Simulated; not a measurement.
What moves the field gradients of H₂SO₄?

Cell of run 1: a Materials Project structure (computed, not necessarily an observed phase).

Space group Cc (No. 9); a = 9.0245, b = 4.7733, c = 8.2190 Å, β = 112.69°.

```csv
site,Wyckoff,site symmetry,x,y,z
H1,4a,1,0.4542,0.9379,0.3952
H3,4a,1,0.7777,0.9413,0.0829
S,4a,1,0.5082,0.5936,0.2529
O7,4a,1,0.4837,0.7871,0.1116
O8,4a,1,0.5098,0.7555,0.4218
O11,4a,1,0.8543,0.8970,0.2027
O12,4a,1,0.1450,0.9120,0.3196
```

One atom of each set is listed; the run and its k-mesh use a cell of 14 atoms with edges of 5.10, 5.10, 8.22 Å.

All runs are DFT with the program (plane waves and PAW, scalar-relativistic unless spin–orbit coupling is named, Γ-centred meshes, Fermi–Dirac smearing where given) in this cell.

Run 1: PBE, atoms as given; 420 eV, 5×5×3 k-points, smearing 0.02 eV.
Run 2: r2SCAN, atoms as given; 500 eV, 5×5×3 k-points, smearing 0.02 eV.
Run 3: PBE, atoms as given; 550 eV, 5×5×3 k-points, smearing 0.02 eV.

(1) What does each run give, and what moves the gradients most?

Answers

(1) 

| run | S V_zz (η) | O7 V_zz (η) | O8 V_zz (η) | O11 V_zz (η) | O12 V_zz (η) |
| --- | --- | --- | --- | --- | --- |
| 1 | -7.03 (0.35) | 12.20 (0.01) | 15.52 (0.82) | 15.71 (0.96) | 12.47 (0.14) |
| 2 | -7.51 (0.35) | 12.62 (0.01) | 15.94 (0.83) | 16.14 (0.96) | 12.92 (0.13) |
| 3 | -7.04 (0.35) | 12.22 (0.01) | 15.55 (0.82) | 15.74 (0.95) | 12.48 (0.14) |

V_zz in 10²¹ V/m²; 5 of the 7 sets of like atoms are followed. Against run 1, the gradient tensors on these sites move by at most 0.48 in run 2 (O11), 0.03 in run 3 (O11). Taken one at a time, the functional (r2SCAN with its higher cutoff) moves the tensors on these sites by up to 0.48 (largest principal value of the change, on O11), the cutoff by 0.03 (O11).

In runs 1, 2, 3 the atoms aren't at the calculated equilibrium (largest force 0.45, 0.65, 0.45 eV/Å).

Time and hardware: 3 timed runs behind this (inputs of 14 atoms) took 24 to 54 s of wall time each, on one thread of Arm Neoverse V1. Launch command: `dft run input.yaml --threads 1 --pin off --max-ram 2560MiB --backend cpu --events-out ev --progress --plain --runs-dir out`. The hosts were shared, and the program was a development build.
